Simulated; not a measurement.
CuRhO2: computed DOS

```yaml
crystal:
  lattice:
    - [1.54295, 0.89083, 5.68845]
    - [-1.54295, 0.89083, 5.68845]
    - [0.00000, -1.78165, 5.68845]
  atoms:
    - { symbol: Cu, position: [0.00000, 0.00000, 0.00000] }
    - { symbol: Rh, position: [0.50000, 0.50000, 0.50000] }
    - { symbol: O, position: [0.89284, 0.89284, 0.89284] }
    - { symbol: O, position: [0.10716, 0.10716, 0.10716] }
```

Structure from Materials Project entry mp-14116 (possibly hypothetical), not relaxed further.

Method: DFT, r2SCAN, all-electron LAPW, scalar-relativistic.

The runs use a Γ-centred 10×10×10 k mesh, Fermi–Dirac smearing of 0.03 eV, basis error target 1 meV/atom, no spin polarisation.

States per eV and cell, averaged over 0.6 eV, from -8.3 to 6.5 eV, with energies (bin centres) from the valence-band top; empty bins are left out. The partial columns, the largest 4 alone, are projections on Löwdin-orthogonalised atomic shells (those that the program's projection atoms carry: the occupied ones and, for some elements, an empty d or f shell; other empty shells have no column), summed over atoms of an element. Weights on diffuse s and p shells depend on that basis and aren't pure angular character.

```tsv
E (eV)	total	O 2p	Cu 3d	Rh 4d	Cu 4s
-8.1	0.50	0.31	0.03	0.11	0.03
-7.5	2.54	1.61	0.14	0.58	0.10
-6.9	3.92	2.62	0.21	0.92	0.04
-6.3	3.35	2.11	0.16	0.99	0.03
-5.7	2.88	2.12	0.13	0.48	0.02
-5.1	2.15	1.59	0.20	0.26	0.02
-4.5	3.87	3.08	0.42	0.28	0.01
-3.9	0.78	0.61	0.09	0.05	0.01
-3.3	0.35	0.05	0.18	0.02	0.09
-2.7	2.01	0.08	1.43	0.27	0.21
-2.1	7.46	0.22	5.56	1.55	0.09
-1.5	7.72	0.51	5.40	1.69	0.06
-0.9	6.46	0.99	1.24	3.90	0.22
-0.3	2.68	0.56	0.77	1.11	0.19
0.9	0.07	0.01	0.01	0.03	0.01
1.5	1.14	0.19	0.08	0.58	0.09
2.1	2.81	0.72	0.09	1.57	0.10
2.7	2.66	0.99	0.08	1.41	0.04
3.3	0.83	0.19	0.09	0.12	0.16
3.9	1.96	0.42	0.15	0.23	0.42
4.5	0.50	0.07	0.02	0.04	0.07
5.1	0.04	0.00	0.00	0.00	0.00
5.7	0.03	0.00	0.00	0.00	0.00
6.3	0.39	0.02	0.01	0.01	0.08
```

Problem. Which of the resolved shells contributes most in the top eV of the valence band?

Solution. Rh 4d, with 53 % of all states there; Cu 3d follows with 21 %.

Problem. Where is the centre of the filled Cu 3d states between -13 eV and the top of the filled states?

Solution. -2.08 eV from the valence-band top.

Time and hardware: the run behind this (4 atoms in its input) needed 3.9 min of wall time on one thread of Arm Neoverse V1. Launch command: `dft run input.yaml --threads 1 --pin off --max-ram 4096MiB --backend cpu --events-out ev --progress --plain --runs-dir out`. The host was shared, so the time is rough. The program was a development build.
